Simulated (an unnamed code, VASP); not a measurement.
## One calculation of KTaO3, two programs

```
K Ta O
1.0
     3.98538    0.00000    0.00000
     0.00000    3.98538    0.00000
     0.00000    0.00000    3.98538
K Ta O
1 1 3
Direct
  0.50000 0.50000 0.50000
  0.00000 0.00000 0.00000
  0.50000 0.00000 0.00000
  0.00000 0.50000 0.00000
  0.00000 0.00000 0.50000
```

Alike in both runs: functional PBEsol; k mesh 8 × 8 × 8; occupations gaussian, width 0.02 eV; no spin polarisation.

The unnamed code relaxed the structure, and its values are those at the end. VASP's run is a single point on that final structure, the one shown.

|  | VASP | unnamed code |
| --- | --- | --- |
| version | VASP 6.6.1 | unnamed code |
| potentials or method | VASP PAW PBE potentials, release 64 (K_sv, Ta_pv, O) | scalar-relativistic, plane waves, PAW |
| plane-wave cutoff (eV) | 520 | 420 |
| valence electrons in the cell | 38 | 40 |

|  | VASP | unnamed code | unnamed code less VASP |
| --- | --- | --- | --- |
| gap on the k mesh at the Fermi level (eV) | 2.09 | 2.14 | +0.046 |
| least direct gap on the mesh (eV) | 2.71 | 2.75 | +0.036 |
| pressure (GPa) | 0.7 | 0.0 | -0.75 |

The functional is the same, so the differences come from potentials, cutoffs and numerics. The two sets of potentials don't hold the same shells in valence.

Caveats: the PAW data sets were made with another functional, which shifts forces and pressure a little (VASP); spin-orbit coupling is left out, which moves the levels of the heavy elements. A k mesh can miss the band edges. PBEsol gaps usually lie below the measured ones, often by a third to a half.

How long it took:

|  | unnamed code | VASP |
| --- | --- | --- |
| wall time | 2.4 s | not given |
| run on | 2 threads | 1 core |
| processor | AMD EPYC 9R45 (Zen 5) | Intel Xeon Platinum 8488C (Sapphire Rapids) |
| launch command | `dft run input.yaml --threads 2 --pin off --max-ram 5120MiB --backend cpu --events-out ev --progress --plain --runs-dir out` | `mpirun -np 1 vasp_std > vasp.out` |

Each run was timed once on a host shared with other jobs, which can slow it. The unnamed code's time covers its whole relaxation, of 4 steps. The unnamed code was a development build. These times show the scale of the cost.
